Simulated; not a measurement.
# Al2O3 (Cmc2_1): notebook, part 2 of 2

Earlier steps stand in the parts before.

**3. Single point, PBE**

Contents of input.yaml:

```yaml
crystal:
  lattice:
    - [4.83555843, -2.75216853, 0.0]
    - [4.83555843, 2.75216853, 0.0]
    - [0.0, 0.0, 4.92453293]
  atoms:
    - { symbol: Al, position: [0.00767102, 0.32863678, 0.93177223] }
    - { symbol: Al, position: [0.67136322, 0.99232898, 0.93177223] }
    - { symbol: Al, position: [0.32863678, 0.00767102, 0.43177223] }
    - { symbol: Al, position: [0.99232898, 0.67136322, 0.43177223] }
    - { symbol: O, position: [0.21910179, 0.78089821, 0.4891512] }
    - { symbol: O, position: [0.10106287, 0.34116399, 0.58752217] }
    - { symbol: O, position: [0.65883601, 0.89893713, 0.58752217] }
    - { symbol: O, position: [0.34116399, 0.10106287, 0.08752217] }
    - { symbol: O, position: [0.89893713, 0.65883601, 0.08752217] }
    - { symbol: O, position: [0.78089821, 0.21910179, 0.9891512] }
hamiltonian:
  xc: pbe
  pseudopotentials: { kind: paw }
kpoints:
  mp_grid: { grid: [6, 6, 6] }
scf:
  occupations: { method: fermi_dirac, width: 0.05 }
basis:
  ecutwfc: "500 eV"
output:
  forces: true
  stress: true
  eigenvalues: true
```

Potentials or basis: built-in PAW.

Command:

```console
> dft run input.yaml --threads 4 --pin off --max-ram 11264MiB --backend cpu --events-out ev --progress --plain --runs-dir out
```

What it wrote:

```text
Warning: RAYON_NUM_THREADS=4 ignored (pool sized by the plan → 4); use --threads N
Engine: dft, aarch64-unknown-linux-gnu
Pseudopotentials: kind: paw
Pseudopotential: Al, paw, valence charge 3, recommended cutoff 420 eV (normal), Al.paw
Pseudopotential: O, paw, valence charge 6, recommended cutoff 420 eV (normal), O.paw
Functional definition: PBE
  parameter kappa = 0.804
  parameter beta = 0.06672455060314922
  exchange = pbe_x(kappa = kappa, mu = beta*pi^2/3)
  correlation = pbe_c(beta = beta)
Crystal: 10 atoms, lattice volume = 131.074 Å³
Basis set: ecut = 500 eV, 3315 PW (Γ), exchange–correlation on 90×90×72 points (8 copies of the dense FFT grid, shifted against one another)
Bands: 34, of which v1, the nominal top of the filled ones, is band 24 counted from 1 (23 counted from 0)
Symmetry: 4 space group operations
Space group: Cmc21 (ITA 36), of the structure as read, at distance tolerance 5.1e-5 Å
k-points: 52 of 216 (time reversal used)
Non-local potential: Al, projectors of the file, l = 0: 2, l = 1: 2, l = 2: 1
Non-local potential: O, projectors of the file, l = 0: 2, l = 1: 2, l = 2: 1
PAW form: soft (Blöchl's): semilocal exchange-correlation on the pseudo side does not see the compensation charge
PAW one-centre angular grid: Al, 110 points (default); XC on 64 Gauss nodes
PAW one-centre angular grid: O, 110 points (default); XC on 64 Gauss nodes
Initial density: superposition of atomic densities (neutral atoms: chi_scale 0, normalization atom), corrected by the library's trained network
Initial wavefunctions: pseudopotential atomic-orbital guess
Functional: x = pbe(κ = 0.804, μ = 0.2195149727645171), c = pbe(β = 0.06672455060314922)
SCF iter   1: F=—  HF=-5569.133536 eV  |F-HF|=—  |Δ(HF+E_count)|=         —  Δρ=1.75e-3  dr2=1.82e-3  ethr=1.77e-3  ⟨swp⟩=6.7  Hψ=9132  notcnv=0  defer=38
preconditioner: auto → Resta (q_TF=auto, 2.308 Å⁻¹)  ε∞=3.1  [insulator: Δε(μ)=4.376 eV  Ē_g=15.572 eV  σ=0.050 eV  W_gap=1.00  n_scr=26 (ndim 8)  ℏωp=22.5 eV  f_vac=0.123  D(μ)=0.00/eV (n_scr^D=0)  ε∞_Penn≈3.1]
SCF iter   2: F=—  HF=-5569.134788 eV  |F-HF|=—  |Δ(HF+E_count)|=   1.25e-3  Δρ=8.36e-4  dr2=6.25e-4  ethr=3.80e-6  ⟨swp⟩=2.1  Hψ=3210  notcnv=0  defer=88
SCF iter   3: F=—  HF=-5569.135302 eV  |F-HF|=—  |Δ(HF+E_count)|=   5.14e-4  Δρ=4.18e-4  dr2=1.83e-4  ethr=1.30e-6  ⟨swp⟩=2.9  Hψ=2730  notcnv=0  defer=19
automatic band count: iteration 3 solves 32 bands in place of 34: the levels show a gap, and the empty bands left out lie too high to hold charge; the band table lists the bands solved (type scf.n_extra_bands for more)
SCF iter   4: F=—  HF=-5569.135608 eV  |F-HF|=—  |Δ(HF+E_count)|=   3.06e-4  Δρ=9.15e-5  dr2=1.00e-5  ethr=3.81e-7  ⟨swp⟩=2.0  Hψ=2623  notcnv=0  defer=19
SCF iter   5: F=—  HF=-5569.135735 eV  |F-HF|=—  |Δ(HF+E_count)|=   1.27e-4  Δρ=3.05e-5  dr2=1.04e-6  ethr=2.09e-8  ⟨swp⟩=2.0  Hψ=2850  notcnv=0  defer=19
SCF iter   6: F=—  HF=-5569.135736 eV  |F-HF|=—  |Δ(HF+E_count)|=   7.07e-7  Δρ=2.95e-5  dr2=9.01e-7  ethr=2.16e-9  ⟨swp⟩=2.1  Hψ=2786  notcnv=0  defer=19
SCF iter   7: F=-5569.135736 eV  HF=-5569.135736 eV  |F-HF|=1.12e-8  |Δ(HF+E_count)|=   1.46e-7  Δρ=4.65e-6  dr2=2.10e-8  ethr=2.08e-10  ⟨swp⟩=6.2  Hψ=8015  notcnv=0
SCF 1 converged in 7 iterations: F = -5569.135736 eV  dr2 = 2.10e-8
SCF converged after 7 iterations
Free energy (F): -5569.135736 eV
Harris-Foulkes:  -5569.135736 eV  (|F-HF|=1.12e-8)
Internal energy: -5569.135736 eV  (E = F + TS)
E sigma→0 (E₀):  -5569.135736 eV
Fermi energy:    4.989424 eV
--- Per-component energies (eV) ---
  E_band       = -175.490266
  E_kinetic    = 1170.777425
  E_local      = -2956.623484  (includes V_loc(G=0)·N_el)
  E_nonlocal   = 329.570901
  E_hartree    = 1102.422659
  E_xc         = -607.821704
  E_vxc        = -688.429552  (∫ρ·V_xc dr)
  E_paw        = -2824.157666  (= ΣΔE_a)
  E_vpaw       = -235.641803  (= ΣTr[D̂ρ^β])
  E_aug_tail   = 0.006110  (compensation charges beyond the density's cutoff)
  E_ewald      = -1783.309977
  E_smearing   = -0.000000  (= −TS)
  E_closure    = -0.000000  (closes the sum)
  Σ components = -5569.135736   (vs F -5569.135736, Δ=0.00e0)
--- Forces (eV/Å), atoms counted from 1 ---
  atom   1  Al    -0.08027794     0.02562261    -0.02556732
  atom   2  Al     0.08027794     0.02562261    -0.02556732
  atom   3  Al    -0.08027794    -0.02562261    -0.02556732
  atom   4  Al     0.08027794    -0.02562261    -0.02556732
  atom   5  O      0.00000000    -0.14121759     0.10074608
  atom   6  O     -0.00120963     0.01045489    -0.02480191
  atom   7  O      0.00120963     0.01045489    -0.02480191
  atom   8  O     -0.00120963    -0.01045489    -0.02480191
  atom   9  O      0.00120963    -0.01045489    -0.02480191
  atom  10  O      0.00000000     0.14121759     0.10074608
  max |Σ_I F_I| component: 1.52e-5 eV/Å
--- Stress (GPa, compression-positive) ---
        4.642390       0.000000       0.000000
        0.000000       4.556235       0.000000
        0.000000       0.000000       4.717707
  P = ⅓ Tr σ = 4.6388 GPa (46.388 kbar)
--- Band table (eV; the first three rows and the last of 52) ---
  k-point 0: bands = ["-15.8970", "-14.7690", "-14.7425", "-14.6303", "-13.0579", "-13.0252", "-3.3865", "-3.1200", "-3.1098", "-1.8251", "-1.4815", "-1.3071", "-0.3924", "-0.3729", "-0.1964", "0.1979", "1.0074", "1.0480", "1.1880", "1.2907", "1.8724", "2.2493", "2.6782", "2.7208", "7.0738", "11.4077", "11.5729", "11.8907", "12.0703", "12.2640", "12.7676", "12.8410"]
  k-point 1: bands = ["-15.8307", "-14.8345", "-14.7570", "-14.6367", "-13.0534", "-13.0239", "-3.2981", "-3.2695", "-3.1699", "-1.7192", "-1.2707", "-1.2029", "-0.4472", "-0.2984", "-0.2478", "-0.0107", "1.0352", "1.0436", "1.1197", "1.1674", "1.9776", "2.2382", "2.6587", "2.6911", "7.4568", "11.3748", "11.5477", "11.5902", "11.7942", "12.3311", "12.4404", "12.6652"]
  k-point 2: bands = ["-15.6431", "-15.0720", "-14.7261", "-14.6565", "-13.0425", "-13.0240", "-3.5648", "-3.5258", "-2.5717", "-1.4628", "-1.2247", "-0.8815", "-0.6248", "-0.6001", "-0.3811", "-0.0412", "0.9978", "1.0072", "1.0552", "1.0850", "2.1699", "2.2596", "2.6154", "2.6194", "8.3754", "10.5747", "11.0758", "11.3347", "11.6934", "12.1646", "12.1830", "12.9171"]
  k-point 51: bands = ["-15.3125", "-15.3125", "-14.7058", "-14.7058", "-13.1176", "-13.1176", "-3.3051", "-3.3051", "-2.0146", "-2.0146", "-0.8611", "-0.8611", "-0.5437", "-0.5437", "-0.2598", "-0.2598", "0.3632", "0.3632", "1.3602", "1.3602", "1.9957", "1.9957", "2.4904", "2.4904", "10.4578", "10.4578", "10.8608", "10.8608", "11.3222", "11.3222", "12.6444", "12.6444"]
```

Wall time 4.8 s (4 threads of Arm Neoverse V2, shared host); peak memory 0.54 GiB.

Results:

```yaml
Free_energy: -5569.1357 eV
Pressure: 4.6 GPa
Largest_force: 0.173 eV/Å
Band_gap_on_the_k_mesh: 4.35 eV, direct
```

Forces on the atoms (eV/Å):
```
Al  -0.080  0.026 -0.026
Al   0.080  0.026 -0.026
Al  -0.080 -0.026 -0.026
Al   0.080 -0.026 -0.026
O    0.000 -0.141  0.101
O   -0.001  0.010 -0.025
O    0.001  0.010 -0.025
O   -0.001 -0.010 -0.025
O    0.001 -0.010 -0.025
O    0.000  0.141  0.101
```

Levels at points of the mesh, in eV from the valence-band top:
| k point | band 22 | band 23 | band 24 | band 25 | band 26 | band 27 |
| --- | --- | --- | --- | --- | --- | --- |
| (0.00, 0.00, 0.00) | -0.47 | -0.04 | 0.00 | 4.35 | 8.69 | 8.85 |
| (0.00, 0.00, -0.50) | -0.44 | -0.14 | -0.14 | 6.77 | 6.77 | 8.21 |
| (0.00, -0.50, 0.00) | -0.43 | -0.23 | -0.21 | 6.55 | 6.99 | 8.82 |
| (0.00, -0.50, -0.50) | -0.47 | -0.12 | -0.12 | 7.69 | 7.69 | 8.29 |
| (-0.50, -0.50, 0.00) | -0.61 | -0.22 | -0.20 | 6.19 | 7.23 | 8.71 |
| (-0.50, -0.50, -0.50) | -0.73 | -0.23 | -0.23 | 7.74 | 7.74 | 8.14 |

A k mesh can miss the band edges. PBE gaps usually lie below the measured ones, often by a third to a half.

**4. Single point, PBE**

Changes to input.yaml since step 3:

```diff
@@ -20,7 +20,5 @@
 kpoints:
-  mp_grid: { grid: [6, 6, 6] }
+  mp_grid: { grid: [8, 8, 8] }
 scf:
   occupations: { method: fermi_dirac, width: 0.05 }
-basis:
-  ecutwfc: "500 eV"
 output:
@@ -29 +27,5 @@
   eigenvalues: true
+  write_density: true
+  write_potential: true
+  elf: true
+  volumetric_format: npy
```

Command:

```console
> dft run input.yaml --threads 4 --pin off --max-ram 11264MiB --backend cpu --events-out ev --progress --plain --runs-dir out
```

It took 14 s on 4 threads of Arm Neoverse V2, shared host; peak memory 0.63 GiB.

The run converged. Its results:

```yaml
Free_energy: -5569.1047 eV
Pressure: 4.6 GPa
Largest_force: 0.172 eV/Å
Band_gap_on_the_k_mesh: 4.35 eV, direct
```

Forces on the atoms (eV/Å):
```
Al  -0.081  0.026 -0.025
Al   0.081  0.026 -0.025
Al  -0.081 -0.026 -0.025
Al   0.081 -0.026 -0.025
O    0.000 -0.140  0.100
O   -0.001  0.011 -0.025
O    0.001  0.011 -0.025
O   -0.001 -0.011 -0.025
O    0.001 -0.011 -0.025
O    0.000  0.140  0.100
```

Stress tensor (GPa, compression positive):
```
4.61 0.00 0.00
0.00 4.54 0.00
0.00 0.00 4.70
```

Levels at points of the mesh, in eV from the valence-band top:
```
              k point  band 21  band 22  band 23  band 24  band 25  band 26  band 27  band 28
   (0.00, 0.00, 0.00)    -0.85    -0.47    -0.04     0.00     4.35     8.69     8.85     9.17
  (0.00, 0.00, -0.50)    -0.44    -0.44    -0.14    -0.14     6.77     6.77     8.21     8.21
  (0.00, -0.50, 0.00)    -0.66    -0.43    -0.23    -0.21     6.55     6.99     8.82     9.14
 (0.00, -0.50, -0.50)    -0.47    -0.47    -0.12    -0.12     7.69     7.69     8.29     8.29
 (-0.50, -0.50, 0.00)    -0.91    -0.61    -0.22    -0.20     6.19     7.23     8.71     8.84
(-0.50, -0.50, -0.50)    -0.73    -0.73    -0.23    -0.23     7.74     7.74     8.14     8.14
```

Caveat: the pressure holds a Pulay correction of +0.5 GPa for the finite cutoff.

**5. Overview**

| task | level | cell | k mesh | cutoff (eV) | gap on the mesh (eV) | pressure (GPa) | largest force (eV/Å) |
| --- | --- | --- | --- | --- | --- | --- | --- |
| relaxation of cell and atoms | r2SCAN+rVV10 | relaxed | 6 × 6 × 6 | 500 | 4.93 | 0.0 | 0.01 |
| single point | PBE | as given | 6 × 6 × 6 | 500 | 4.35 | 4.6 | 0.17 |
| single point | PBE | as given | 8 × 8 × 8 | 420 | 4.35 | 4.6 | 0.17 |

Alike in all rows: potentials or basis built-in PAW; no spin polarisation; smearing fermi-dirac 0.05 eV.

Caveats: the plane-wave basis is chosen anew once the cell has moved, so the energies of steps on either side of that aren't comparable (some runs); the PAW data sets come from PBE, with cores solved anew for the run's functional, which leaves a small shift of forces and pressure (some runs).

Total energies depend on the potentials used, so only differences within one code and one set of settings carry meaning.
